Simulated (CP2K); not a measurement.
ScF3:

```
Sc F
1.0
     4.01245    0.00000    0.00000
     0.00000    4.01245    0.00000
     0.00000    0.00000    4.01245
Sc F
1 3
Direct
  0.00000 0.00000 0.00000
  0.00000 0.00000 0.50000
  0.00000 0.50000 0.00000
  0.50000 0.00000 0.00000
```

Base run:

| Item | Value |
| --- | --- |
| Program | CP2K 2026.2 |
| Functional | LDA |
| Potentials or basis | POTENTIAL_UZH Sc GTH-PBE-q11, F GTH-PBE-q7; TZVP-MOLOPT-PBE-GTH basis |
| Density cutoff | 14966 eV |
| k mesh | 7 × 7 × 7 |
| Occupations | fermi-dirac, width 0.05 eV |
| Spin | no spin polarisation |

Its results: pressure -2.2 GPa.

Problem. The run is repeated on the same cell with these changes: functional from LDA to SCAN. What comes out?

Solution. Pressure 1.1 GPa.

Caveats: the potentials were made for another functional, which shifts forces and pressure; the basis of atomic orbitals isn't converged, which shifts pressures, moduli and gaps.

Wall times with 4 atoms in the input: LDA band structure, 25 s; SCAN band structure, 56 s. They ran on 4 MPI ranks of Arm Neoverse V1. Each time covers all that its run computed. The hosts were shared with other jobs.
